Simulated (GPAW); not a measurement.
The system is SiO2.

```xyz
9
Lattice="4.9150 0.0000 0.0000 -2.4575 4.2565 0.0000 0.0000 0.0000 5.4313" Properties=species:S:1:pos:R:3 pbc="T T T"
Si    2.3047    0.0000    1.8104
Si   -1.1523    1.9959    3.6209
Si    1.3051    2.2606    0.0000
O     2.7648    2.4969    4.7892
O     3.2374    0.6137    2.9788
O     1.3702    1.1459    1.1683
O    -1.0873    3.1105    2.4525
O     0.7800    3.6428    0.6421
O     0.3073    1.7596    4.2630
```

The cell comes from a database or a generator and needn't be the stable form of this composition.

Base run:

```yaml
Program: GPAW 26.7.0
Functional: r2SCAN
Potentials_or_basis: GPAW PAW data sets (gpaw-data 1.2.1)
Cutoff: 800 eV
Basis: pw
k_mesh: 4 × 4 × 4
Occupations: fermi-dirac, width 0.05 eV
Spin: no spin polarisation
```

Its results: band gap on the k mesh 6.71 eV, indirect (least direct gap 6.99 eV); pressure 3.3 GPa; largest force 0.247 eV/Å.

Question: The run is repeated on the same cell with these changes: functional from r2SCAN to LDA; potentials or basis from GPAW PAW data sets (gpaw-data 1.2.1) to the program's PAW data sets (release 1.2.1) made for this functional. What comes out?

Answer: Band gap on the k mesh 5.78 eV, indirect (least direct gap 6.07 eV); pressure 1.8 GPa; largest force 0.213 eV/Å.

Caveats: the PAW data sets were made with another functional, which shifts forces and pressure a little (some runs).

Not every run made on this cell is shown here.

Wall times with 9 atoms in the input: LDA band structure, 8.2 min on one thread of Arm Neoverse V1; r2SCAN band structure, 19 min on one thread of Arm Neoverse V2. This isn't a like-for-like benchmark. The hosts were shared with other jobs, which can slow a run.
